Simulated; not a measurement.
**Sn: a surface, (110), 3 layers**

Aim: cut a slab of Sn (110), 3 layers from the relaxed bulk, relax it, and get surface energy and work function. The runs shown use LAPW. Companion runs by PAW are cited. Its runs: bulk in the slab's orientation (LAPW); the reference run (LAPW); atoms relaxed (LAPW); no images along the normal (LAPW).

Computed with an electronic-structure code (DFT, PBE, all-electron LAPW, scalar-relativistic, unless a step's input says otherwise).

**What is known from experiment.**

Gray tin (α-Sn): measured properties of the diamond-structure phase

In gray tin each atom is bound covalently to four tetrahedral neighbours in the diamond structure (Fd-3m), and reference works give a cubic lattice constant of 6.4892 Å at room temperature [4] and a density of 5.75 g/cm³ [7]. This open structure is the stable one only below the transition to metallic white tin at 286.2 K, so gray tin at room temperature is metastable.

The two phases lie close in energy. Forming gray tin from white tin at the transition has a compiled enthalpy of −2.25 kJ/mol [2]. That figure includes the thermal and zero-point energies of both phases, whose difference is not negligible beside so small a quantity, and it should not be equated with a static energy difference.

The lattice vibrations were measured on a bulk crystal at 90 K by inelastic neutron scattering, and the frequencies are quoted here from a compilation. The optical mode at Γ lies at 6.00 ± 0.06 THz [1]. At X the modes are TA 1.25 ± 0.06, LA/LO 4.67 ± 0.06 and TO 5.51 ± 0.08 THz; at L they are TA 1.00 ± 0.04, LA 4.15 ± 0.04, LO 4.89 ± 0.08 and TO 5.74 ± 0.12 THz [1]. The compiled molar heat capacity at constant pressure is 19.09 J/(mol K) at 100 K [1] and 25.656 J/(mol K) at the transition [2]. A compiled standard entropy of 44.8 J/(mol K) [8] is slightly above the usual value, near 44.

The bonding leaves no gap between filled and empty states: the compiled band gap at 300 K is 0.0 eV [6], as expected of a zero-gap semimetal. The light electron at Γ8 has a density-of-states mass of 0.0236 ± 0.0002 m₀ at 1.3 K [10]. Interband magnetoreflection gives hole masses of 0.195 m₀ at Γ8 and 0.058 m₀ at Γ7 [10]. Infrared reflectance at room temperature gives a high-frequency dielectric constant of 24 [9].

At higher energies, reflectance shows a valence-band splitting of 0.47 eV in the E1 peak [14]. The same compilation places the X4 to X1 transition at 3.5 eV at room temperature [14], but this is an old assignment of the E2 peak, and the number is safer as a peak position than as a level separation at X.

One value comes from a strained film. For 20 nm of α-Sn grown by molecular-beam epitaxy on InSb(100), under about 0.22 % in-plane compression, conversion electron Mössbauer spectroscopy at room temperature gives a ¹¹⁹Sn isomer shift of 2.13 ± 0.01 mm/s relative to SnO₂ [5]. The α-Sn peak dominates the spectra, with a small SnO₂ peak beside it [5].

Some values filed under gray tin belong to white tin and are no test of the diamond structure. Among them are the superconducting critical temperature of 3.722 ± 0.001 K [13], the resistivity of 11.4 × 10⁻⁶ Ω cm at 20 °C [11] and the sublimation enthalpy of 301.2 ± 1.7 kJ/mol at 298.15 K [3]. A linear expansion coefficient of 21.2 × 10⁻⁶ /K at room temperature [12] probably belongs there too, since gray tin expands far less.

Sources

[1] a printed reference work, on heat capacities and phonon frequencies of group IV semiconductors
[2] a printed reference work, on thermodynamic properties of polymorphic elements and minerals
[3] a printed reference work, on standard thermochemical values of elements and compounds
[4] a printed reference work, on crystal structure and properties of common semiconductors
[5] "Structural and electronic properties of the pure and stable elemental 3D topological Dirac semimetal $\alpha$-Sn" (2019, arXiv:1912.01470)
[6] a printed reference work, on band gaps and properties of common semiconductors
[7] a printed reference work, on properties of elemental and III-V semiconductors
[8] a printed reference work, on standard thermodynamic properties of inorganic and organic substances
[9] a printed reference work, on dielectric, optical and structural data of semiconductors
[10] a printed reference work, on effective masses and transport in group IV semiconductors
[11] a printed reference work, on electrical resistivities of metals, alloys and insulators
[12] a printed reference work, on dielectric and thermal expansion data for electronic materials
[13] a printed reference work, on critical temperatures and properties of superconducting elements
[14] a printed reference work, on interband reflectance and modulation spectroscopy of semiconductors

This is context; the session makes no direct comparison.

**1. Starting point**

Symmetry: Fd-3m, No. 227, cubic system. The conventional cell has a = 6.656 Å, b = 6.656 Å, c = 6.656 Å, α = 90.00°, β = 90.00°, γ = 90.00°. Sn (site symmetry -43m) is surrounded by 4 Sn at 2.88 Å.

Structure file:

```
Sn
1.0
    -3.32797    3.32797    0.00000
     0.00000    0.00000    6.65595
     3.32797    3.32797    0.00000
Sn
4
Direct
  0.50000 0.37500 0.25000
  0.00000 0.87500 0.75000
  0.00000 0.12500 0.25000
  0.50000 0.62500 0.75000
```

Atoms are numbered in the order of the input: Sn1, Sn2, Sn3, Sn4.

**2. Bulk in the slab's orientation, LAPW**

Contents of input.yaml:

```yaml
crystal:
  lattice:
    - [-3.3279730254, 3.3279730254, 0.0]
    - [0.0, 0.0, 6.6559460509]
    - [3.3279730254, 3.3279730254, 0.0]
  atoms:
    - { symbol: Sn, position: [0.5, 0.375, 0.25] }
    - { symbol: Sn, position: [0.0, 0.875, 0.75] }
    - { symbol: Sn, position: [0.0, 0.125, 0.25] }
    - { symbol: Sn, position: [0.5, 0.625, 0.75] }
kpoints:
  mp_grid: { grid: [7, 5, 7] }
scf:
  occupations: { method: fermi_dirac, width: 0.02 }
hamiltonian:
  xc: pbe
  pseudopotentials: { kind: all_electron, lapw: { basis_error: 0.001 } }
output:
  forces: true
  stress: true
  eigenvalues: true
```

Started as:

```console
dft run input.yaml --threads 2 --pin off --max-ram 4096MiB --backend cpu --events-out ev --progress --plain --runs-dir out
```

Output, shortened:

```text
LAPW: plane waves up to 7.918 Å⁻¹, error target 1.0e-3 eV per atom; small_component_spin mean_spin; Sn in spheres of 1.441 Å, 22 of its electrons in bands, Dirac shells []
[...]
Pseudopotentials: kind: all_electron
Pseudopotential: Sn, LAPW, valence charge 22, Koelling and Harmon's equation, gaussian nucleus
Functional definition: PBE
[...]
Crystal: 4 atoms, lattice volume = 147.435 Å³
Basis set: ecut = 238.8943212118853 eV, 1245 PW (Γ), exchange–correlation at level 2
Bands: 53, of which v1, the nominal top of the filled ones, is band 44 counted from 1 (43 counted from 0)
Symmetry: 32 space group operations
Space group: Fd-3m (ITA 227), of the structure as read, at distance tolerance 5.3e-5 Å
k-points: 30 of 245
[...]
SCF iter   1: F=—  HF=-672357.798491 eV  |F-HF|=—  |Δ(HF+E_count)|=         —  Δρ=1.65e-2  dr2=5.30e-1  ethr=5.98e-4  ⟨swp⟩=3.0  Hψ=10194  notcnv=0
[...]
the basis was enlarged: its passes take 168.0 KiB over the memory plan, 2 of 2 planned eigensolver slots
[...]
SCF iter   7: F=-672357.732000 eV  HF=-672357.732000 eV  |F-HF|=1.12e-8  |Δ(HF+E_count)|=   1.69e-6  Δρ=7.23e-7  dr2=1.03e-9  ethr=1.18e-10  ⟨swp⟩=3.0  Hψ=5076  notcnv=0
[...]
SCF converged after 7 iterations
Free energy (F): -672357.732000 eV
[...]
E sigma→0 (E₀):  -672357.731483 eV
Entropy (-TS):   -0.001033 eV (-0.258 meV/atom)
Fermi energy:    9.017405 eV
[...]
--- Forces (eV/Å), atoms counted from 1 ---
  atom   1  Sn     0.00000000    -0.00000000     0.00000000
  atom   2  Sn     0.00000000    -0.00000000     0.00000000
  atom   3  Sn     0.00000000    -0.00000000     0.00000000
  atom   4  Sn     0.00000000    -0.00000000     0.00000000
[...]
--- Stress (GPa, compression-positive) ---
        0.051264       0.000000       0.000000
        0.000000       0.051264      -0.000000
        0.000000      -0.000000      -0.006721
  P = ⅓ Tr σ = 0.0319 GPa (0.319 kbar)
--- Band table (eV; the first three rows and the last of 30) ---
[...]
```

It took 23 s on 2 threads of Arm Neoverse V1, shared host; peak memory 0.54 GiB.

Result: pressure 0.03 GPa; no gap.

**3. The slab as cut**

The slab cell holds 6 atoms: a = 4.706 Å, b = 6.656 Å, c = 20.706 Å, α = 90.00°, β = 90.00°, γ = 90.00°.

**4. Slab as cut, LAPW**

Contents of input.yaml:

```yaml
crystal:
  lattice:
    - [4.7064645878, 0.0, 0.0]
    - [0.0, 6.6559460509, 0.0]
    - [0.0, 0.0, 20.7065]
  atoms:
    - { symbol: Sn, position: [0.75, 0.125, 0.3863529668] }
    - { symbol: Sn, position: [0.25, 0.875, 0.3863529668] }
    - { symbol: Sn, position: [0.25, 0.625, 0.5] }
    - { symbol: Sn, position: [0.75, 0.375, 0.5] }
    - { symbol: Sn, position: [0.75, 0.125, 0.6136470332] }
    - { symbol: Sn, position: [0.25, 0.875, 0.6136470332] }
kpoints:
  mp_grid: { grid: [7, 5, 1] }
scf:
  occupations: { method: fermi_dirac, width: 0.02 }
hamiltonian:
  xc: pbe
  pseudopotentials: { kind: all_electron, lapw: { basis_error: 0.001 } }
output:
  forces: true
  stress: true
  eigenvalues: true
  populations: true
  dos: { projected: true, de: 0.2, e_range: [-14, 8] }
efield:
  axis: 3
  amplitude: 0
  dipole_correction: true
```

Started as:

```console
dft run input.yaml --threads 2 --pin off --max-ram 4096MiB --backend cpu --events-out ev --progress --plain --runs-dir out
```

Output:

```text
Sn: projections on atomic orbitals take those of the free atom 1s2 2s2 2p6 3s2 3p6 3d10 4s2 4p6 4d10 5s2 5p2, of charge +0.00 (hamiltonian.pseudopotentials.projection_atoms)
LAPW: plane waves up to 7.918 Å⁻¹, error target 1.0e-3 eV per atom; small_component_spin mean_spin; Sn in spheres of 1.441 Å, 22 of its electrons in bands, Dirac shells []
Engine: dft
[... 3 set-up lines as earlier in the session ...]
  parameter kappa = 0.804
  parameter beta = 0.06672455060314922
  exchange = pbe_x(kappa = kappa, mu = beta*pi^2/3)
  correlation = pbe_c(beta = beta)
Crystal: 6 atoms, lattice volume = 648.651 Å³
Basis set: ecut = 238.89432136412324 eV, 5419 PW (Γ), exchange–correlation at level 2
Bands: 80, of which v1, the nominal top of the filled ones, is band 66 counted from 1 (65 counted from 0)
Symmetry: 4 space group operations
k-points: 12 of 35
Non-local potential: Sn, projectors of the file, none
Initial density: superposition of atomic densities (neutral atoms: chi_scale 0, normalization atom)
Initial wavefunctions: plane waves of lowest kinetic energy (no species holds an atomic orbital)
Functional: x = pbe(κ = 0.804, μ = 0.2195149727645171), c = pbe(β = 0.06672455060314922)
iter 1 solved again at ethr=8.81e-4 eV; its pass at ethr=1.00e-1 eV (dr2=1.16e0 eV) is discarded
SCF iter   1: F=—  HF=-1008534.221813 eV  |F-HF|=—  |Δ(HF+E_count)|=         —  Δρ=8.65e-3  dr2=1.16e0  ethr=8.81e-4  p=-0.000 e·Å  D=-1.26e-15 V/Å  ΔV_dip=0.00 eV  dr2_dipole=6.19e-25  V_vac-E_F(+/−)=5.01/5.01 eV  ⟨swp⟩=2.8  Hψ=6133  notcnv=0
efield: sawtooth ramp at fractional position 0.9500 (placed from the atoms, in the widest stretch of the axis that holds none; the zero of the levels goes with the place), width 0.1000; the density the first Hamiltonian is built on has a dipole p = 0.000 e·Å; the dipole correction subtracts the counter field D = 3.34e-14 V/Å, which shifts the + side's vacuum level by -0.00 eV against the − side's; the planar-averaged density in the ramp window peaks in size at 1.4e-6 e/Å³
preconditioner: auto → LDOS  [metal: Δε(μ)=0.025 eV  Ē_g=7.534 eV  σ=0.020 eV  W_gap=0.30  n_scr=106 (ndim 8)  ℏωp=7.1 eV  f_vac=0.618  D(μ)=10.31/eV (n_scr^D=54)  β→1.0]
SCF iter   2: F=—  HF=-1008534.018904 eV  |F-HF|=—  |Δ(HF+E_count)|=   2.03e-1  Δρ=3.66e-3  dr2=3.42e-1  ethr=8.81e-4  p=-0.000 e·Å  D=-7.21e-11 V/Å  ΔV_dip=0.00 eV  dr2_dipole=1.49e-17  V_vac-E_F(+/−)=4.65/4.65 eV  ⟨swp⟩=3.0  Hψ=3061  notcnv=0
SCF iter   3: F=—  HF=-1008534.018141 eV  |F-HF|=—  |Δ(HF+E_count)|=   7.63e-4  Δρ=1.14e-3  dr2=5.82e-2  ethr=2.59e-4  p=0.000 e·Å  D=1.64e-11 V/Å  ΔV_dip=-0.00 eV  dr2_dipole=3.26e-20  V_vac-E_F(+/−)=4.48/4.48 eV  ⟨swp⟩=3.2  Hψ=3018  notcnv=0
SCF iter   4: F=—  HF=-1008533.990391 eV  |F-HF|=—  |Δ(HF+E_count)|=   2.78e-2  Δρ=4.98e-4  dr2=5.97e-3  ethr=4.41e-5  p=0.000 e·Å  D=7.92e-15 V/Å  ΔV_dip=-0.00 eV  dr2_dipole=1.95e-21  V_vac-E_F(+/−)=4.34/4.34 eV  ⟨swp⟩=3.2  Hψ=3021  notcnv=0
SCF iter   5: F=—  HF=-1008533.987840 eV  |F-HF|=—  |Δ(HF+E_count)|=         —  Δρ=2.33e-4  dr2=1.81e-3  ethr=4.52e-6  p=-0.000 e·Å  D=-1.40e-13 V/Å  ΔV_dip=0.00 eV  dr2_dipole=5.05e-21  V_vac-E_F(+/−)=4.29/4.29 eV  ⟨swp⟩=3.0  Hψ=2901  notcnv=0
the basis was enlarged: its passes take 468.8 KiB over the memory plan, 2 of 2 planned eigensolver slots
SCF iter   6: F=—  HF=-1008533.987827 eV  |F-HF|=—  |Δ(HF+E_count)|=   1.35e-5  Δρ=1.26e-4  dr2=3.56e-4  ethr=1.37e-6  p=0.000 e·Å  D=8.17e-13 V/Å  ΔV_dip=-0.00 eV  dr2_dipole=1.90e-22  V_vac-E_F(+/−)=4.23/4.23 eV  ⟨swp⟩=3.0  Hψ=2941  notcnv=0
iter 7 solved again at ethr=1.26e-8 eV; its pass at ethr=2.70e-7 eV (dr2=1.66e-5 eV) is discarded
SCF iter   7: F=—  HF=-1008533.987658 eV  |F-HF|=—  |Δ(HF+E_count)|=   1.69e-4  Δρ=3.73e-5  dr2=1.66e-5  ethr=1.26e-8  p=-0.000 e·Å  D=-1.30e-13 V/Å  ΔV_dip=0.00 eV  dr2_dipole=3.28e-23  V_vac-E_F(+/−)=4.21/4.21 eV  ⟨swp⟩=2.0  Hψ=4738  notcnv=0
SCF iter   8: F=—  HF=-1008533.987673 eV  |F-HF|=—  |Δ(HF+E_count)|=   1.59e-5  Δρ=9.18e-6  dr2=7.21e-7  ethr=1.26e-8  p=0.000 e·Å  D=1.26e-14 V/Å  ΔV_dip=-0.00 eV  dr2_dipole=1.35e-24  V_vac-E_F(+/−)=4.20/4.20 eV  ⟨swp⟩=3.1  Hψ=2839  notcnv=0
SCF iter   9: F=-1008533.987675 eV  HF=-1008533.987675 eV  |F-HF|=1.89e-8  |Δ(HF+E_count)|=   1.15e-6  Δρ=2.57e-6  dr2=8.63e-8  ethr=5.46e-10  p=0.000 e·Å  D=2.01e-14 V/Å  ΔV_dip=-0.00 eV  dr2_dipole=5.55e-23  V_vac-E_F(+/−)=4.20/4.20 eV  ⟨swp⟩=3.0  Hψ=2831  notcnv=0
SCF 1 converged in 9 iterations: F = -1008533.987675 eV  dr2 = 8.63e-8
SCF converged after 9 iterations
Free energy (F): -1008533.987675 eV
Harris-Foulkes:  -1008533.987675 eV  (|F-HF|=1.89e-8)
Internal energy: -1008533.979559 eV  (E = F + TS)
E sigma→0 (E₀):  -1008533.983617 eV
Entropy (-TS):   -0.008115 eV (-1.353 meV/atom)
Fermi energy:    0.284505 eV
Dipole field:    D = 0.000000 V/Å  (p = 0.000000 e·Å, saw-weighted, corrected)
Work function:   Φ+ = 4.2023 eV   Φ− = 4.2023 eV
Levels:          The Fermi level and band energies are counted from a zero that moves with the ramp; work functions are not
--- Per-component energies (eV) ---
  E_band       = -5953.402673
  E_kinetic    = 1060696.520946
  E_xc         = -26980.540705
  E_efield     = 0.000000  (sawtooth field / dipole correction)
  E_electrostatic = -2042249.959801  (all electrons and nuclei)
  E_smearing   = -0.008115  (= −TS)
  E_closure    = 0.000000  (closes the sum)
  E_atoms      = -1008513.662075  (free atoms, spherical and without spin; not in F)
  Σ components = -1008533.987675   (vs F -1008533.987675, Δ=0.00e0)
  Basis errors (estimates in eV, not in F): energy 4.7e-4 per atom: plane waves 4.5e-4 (2.6e-4 summed), levels above the bands 3.3e-109, relativity 4.6e-8, radial functions 2.7e-5, core shells 1.8e-8; eigenvalues (radial functions only) 2.2e-7; not estimated: angular momenta, meshes, grids; target (lapw.basis_error) 1.0e-3; muffin-tin radii Sn 1.441 Å
--- Forces (eV/Å), atoms counted from 1 ---
  atom   1  Sn     0.00000000    -0.24832639     0.03866521
  atom   2  Sn     0.00000000     0.24832639     0.03866521
  atom   3  Sn     0.00000000     0.03062756    -0.00000000
  atom   4  Sn     0.00000000    -0.03062756    -0.00000000
  atom   5  Sn     0.00000000    -0.24832639    -0.03866521
  atom   6  Sn     0.00000000     0.24832639    -0.03866521
  max |Σ_I F_I| component: 7.37e-12 eV/Å
--- Stress (GPa, compression-positive) ---
       -0.105066       0.000000       0.000000
        0.000000      -0.134043       0.000000
        0.000000       0.000000      -0.089075
  P = ⅓ Tr σ = -0.1094 GPa (-1.094 kbar)
--- Band table (eV; the first three rows and the last of 12) ---
  k-point 0: bands = ["-129.0421", "-129.0411", "-128.9965", "-128.9965", "-128.9955", "-128.9955", "-84.8554", "-84.8542", "-84.8161", "-84.8128", "-84.8113", "-84.8105", "-84.8095", "-84.8082", "-84.8049", "-84.8038", "-84.7789", "-84.7789", "-84.7745", "-84.7745", "-84.7500", "-84.7500", "-84.7388", "-84.7388", "-21.2494", "-21.2410", "-21.2200", "-21.1852", "-21.1847", "-21.1608", "-21.1265", "-21.1199", "-21.1188", "-21.1174", "-21.0790", "-21.0552", "-21.0364", "-21.0360", "-21.0182", "-21.0152", "-21.0024", "-20.9548", "-20.9354", "-20.9308", "-20.9285", "-20.9238", "-20.9003", "-20.8959", "-20.8818", "-20.8695", "-20.8481", "-20.8323", "-20.7984", "-20.7963", "-9.2917", "-8.1726", "-7.1837", "-6.2840", "-4.5842", "-2.1604", "-2.1235", "-1.7848", "-1.4505", "-0.5608", "-0.1178", "0.2125", "0.6200", "1.3412", "1.5535", "1.9039", "2.1964", "2.9403", "3.0964", "3.7145", "4.0678", "4.2243", "4.5371", "4.6046", "4.8330", "5.7148"]
  k-point 1: bands = ["-129.0421", "-129.0411", "-128.9965", "-128.9965", "-128.9955", "-128.9955", "-84.8554", "-84.8542", "-84.8161", "-84.8127", "-84.8113", "-84.8109", "-84.8095", "-84.8079", "-84.8049", "-84.8039", "-84.7789", "-84.7789", "-84.7745", "-84.7745", "-84.7500", "-84.7500", "-84.7388", "-84.7388", "-21.2445", "-21.2387", "-21.2180", "-21.1926", "-21.1804", "-21.1618", "-21.1448", "-21.1270", "-21.1223", "-21.0908", "-21.0787", "-21.0553", "-21.0470", "-21.0421", "-21.0389", "-20.9912", "-20.9848", "-20.9565", "-20.9521", "-20.9275", "-20.9237", "-20.9068", "-20.9025", "-20.8943", "-20.8939", "-20.8617", "-20.8475", "-20.8372", "-20.7997", "-20.7996", "-9.1826", "-8.1495", "-7.6822", "-5.7107", "-4.7571", "-2.8126", "-1.8010", "-1.3400", "-1.2848", "-0.5456", "-0.0366", "-0.0314", "0.7522", "0.9998", "1.5398", "1.7134", "2.0819", "2.9927", "3.3960", "3.9787", "4.1692", "4.3386", "4.3790", "4.7797", "5.0951", "5.1434"]
  k-point 2: bands = ["-129.0421", "-129.0411", "-128.9965", "-128.9965", "-128.9955", "-128.9955", "-84.8554", "-84.8542", "-84.8161", "-84.8122", "-84.8116", "-84.8113", "-84.8095", "-84.8074", "-84.8049", "-84.8041", "-84.7789", "-84.7789", "-84.7745", "-84.7745", "-84.7500", "-84.7500", "-84.7388", "-84.7388", "-21.2343", "-21.2314", "-21.2146", "-21.2092", "-21.1716", "-21.1638", "-21.1619", "-21.1297", "-21.1287", "-21.0782", "-21.0669", "-21.0652", "-21.0554", "-21.0508", "-21.0457", "-20.9735", "-20.9619", "-20.9619", "-20.9582", "-20.9313", "-20.9156", "-20.9139", "-20.9077", "-20.8886", "-20.8819", "-20.8588", "-20.8476", "-20.8459", "-20.8059", "-20.8017", "-8.8630", "-8.3371", "-8.1102", "-4.9933", "-4.8688", "-3.6665", "-1.1908", "-1.0238", "-0.6564", "-0.5403", "-0.5205", "-0.0377", "0.2588", "0.6160", "1.7066", "1.8130", "2.0570", "2.8180", "4.0531", "4.0776", "4.0857", "4.3758", "4.7575", "4.9949", "5.0412", "5.2233"]
  k-point 11: bands = ["-129.0417", "-129.0415", "-128.9961", "-128.9961", "-128.9959", "-128.9959", "-84.8549", "-84.8547", "-84.8145", "-84.8135", "-84.8109", "-84.8106", "-84.8102", "-84.8101", "-84.8037", "-84.8037", "-84.7777", "-84.7776", "-84.7767", "-84.7767", "-84.7451", "-84.7451", "-84.7427", "-84.7427", "-21.2441", "-21.2418", "-21.2401", "-21.2370", "-21.1470", "-21.1347", "-21.1305", "-21.1109", "-21.0944", "-21.0777", "-21.0710", "-21.0688", "-21.0366", "-21.0318", "-21.0115", "-20.9967", "-20.9917", "-20.9723", "-20.9720", "-20.9555", "-20.9552", "-20.9437", "-20.9086", "-20.8946", "-20.8708", "-20.8639", "-20.8250", "-20.8152", "-20.8093", "-20.7979", "-7.9694", "-7.7328", "-6.9696", "-6.1986", "-5.7787", "-5.4607", "-2.0840", "-1.9350", "-1.6347", "-1.3271", "-0.7974", "-0.1485", "0.4595", "0.7329", "2.0940", "2.7561", "3.0913", "3.6256", "4.0932", "4.4962", "4.5232", "5.1370", "5.2036", "5.4326", "5.6490", "5.7452"]
--- Löwdin populations: 6 sites ---
  site symbol       q [e]
     0     Sn     49.9733
     1     Sn     49.9733
     2     Sn     49.9751
     3     Sn     49.9751
     4     Sn     49.9733
     5     Sn     49.9733
  spilling = 0.000521 (of n_electrons = 300.000000)
```

Run time: 2.9 min. Hardware: 2 threads of Arm Neoverse V1, shared host; peak memory 1.2 GiB.

In short: no gap; largest force 0.251 eV/Å; work function 4.20 eV.

States per cell in windows of 1 eV (zero at the Fermi level; grid of 0.20 eV, so sharp peaks spill over the borders):

```
from  to  total  Sn 5p  Sn 5s
 -10  -9   0.74   0.09   0.64
  -9  -8   2.68   0.51   2.15
  -8  -7   2.58   0.59   1.97
  -7  -6   1.48   0.44   1.03
  -6  -5   2.84   1.00   1.82
  -5  -4   0.88   0.30   0.57
  -4  -3   0.64   0.20   0.43
  -3  -2   3.04   2.81   0.20
  -2  -1   4.76   4.55   0.16
  -1   0   3.96   3.63   0.28
   0   1   4.25   3.90   0.29
   1   2   2.06   1.48   0.48
   2   3   5.16   3.86   0.86
   3   4   4.21   3.10   0.32
   4   5   9.15   4.24   0.28
```

(Part 1 of 2 ends here.)
